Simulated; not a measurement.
**NaVCdO₄: do the settings matter for the field gradients?**

This input was run with an electronic-structure code:

```yaml
crystal:
  lattice:
    - [3.108298, -4.75753, 0.0]
    - [3.108298, 4.75753, 0.0]
    - [0.0, 0.0, 6.874773]
  atoms:
    - { symbol: Na, position: [0.5, 0.5, 0.5] }
    - { symbol: Na, position: [0.5, 0.5, 0.0] }
    - { symbol: V, position: [0.860159, 0.139841, 0.25] }
    - { symbol: V, position: [0.139841, 0.860159, 0.75] }
    - { symbol: Cd, position: [0.175448, 0.824552, 0.25] }
    - { symbol: Cd, position: [0.824552, 0.175448, 0.75] }
    - { symbol: O, position: [0.805282, 0.746715, 0.75] }
    - { symbol: O, position: [0.253285, 0.194718, 0.75] }
    - { symbol: O, position: [0.248707, 0.751293, 0.955739] }
    - { symbol: O, position: [0.248707, 0.751293, 0.544261] }
    - { symbol: O, position: [0.751293, 0.248707, 0.044261] }
    - { symbol: O, position: [0.751293, 0.248707, 0.455739] }
    - { symbol: O, position: [0.194718, 0.253285, 0.25] }
    - { symbol: O, position: [0.746715, 0.805282, 0.25] }
kpoints:
  mp_grid: { grid: [4, 4, 3] }
scf:
  occupations: { method: fermi_dirac, width: 0.02 }
  algorithm: direct_min
  mixing: { preconditioner: ldos }
hamiltonian:
  xc: pbe
  pseudopotentials: { kind: paw, frozen_core: stored }
output:
  forces: true
  stress: true
  populations: true
  efg: { quadrupole_moments_barn: { Na: 0.104, V: -0.052, O: -0.02558 } }
```

It converged. Of its output the block on the nuclei alone is shown, without the SCF iterations, energies, forces and stress (one atom of each set):

```
--- PAW observables at the nuclei: V_zz in 10²¹ V/m², potentials from the cell's mean, atoms counted from 1 ---
  atom   1  Na V_zz =    +0.185220   η = 0.2007   by run symmetry: allowed   C_q = +0.4658 MHz
            electrostatic potential = -979.730317 V   contact ρ = none
  atom   3  V  V_zz =    +0.735428   η = 0.9795   by run symmetry: allowed   C_q = -0.9247 MHz
            electrostatic potential = -2686.465642 V   contact ρ = none
  atom   5  Cd V_zz =   -12.954727   η = 0.6834   by run symmetry: allowed
            electrostatic potential = -7702.722776 V   contact ρ = none
  atom   7  O  V_zz =    -2.572212   η = 0.5399   by run symmetry: allowed   C_q = +1.5910 MHz
            electrostatic potential = -621.242519 V   contact ρ = none
  atom   9  O  V_zz =    +5.154235   η = 0.5675   by run symmetry: allowed   C_q = -3.1880 MHz
            electrostatic potential = -621.047171 V   contact ρ = none
```

(1) Can these gradients be trusted, and how do they compare with a run on standard settings?

Answers

(1) They agree with the standard run. Against the standard input the change is `scf.algorithm`: not typed → direct_min; `scf.mixing.preconditioner`: not typed → ldos. A site carries the number of its first atom; V_zz in 10²¹ V/m².

```
site  V_zz standard  η standard  V_zz here  η here
  Na           0.19        0.20       0.19    0.20
   V           0.74        0.98       0.74    0.98
  Cd         -12.95        0.68     -12.95    0.68
  O7          -2.57        0.54      -2.57    0.54
  O9           5.15        0.57       5.15    0.57
```

All printed values agree. Mixing, solver and start steer the path to self-consistency, not the state that is reached here. SCF iterations: 9 and 7.

On the reference run: The largest force is 0.8 eV/Å, so the atoms aren't at the calculated equilibrium and relaxing them would move these values. Without spin–orbit coupling (the program notes it for Cd) the gradients can shift by some per cent, and by up to a factor of two, as the program warns.

Timing: of two timed runs behind this (inputs of 14 atoms), the shorter took 8.9 s of wall time and the longer 38 s, on one thread of AMD EPYC 9R14 (Zen 4). Launch command: `dft run input.yaml --threads 1 --pin off --max-ram 3072MiB --backend cpu --events-out ev --progress --plain --runs-dir out`. The hosts were shared, and the program was a development build.
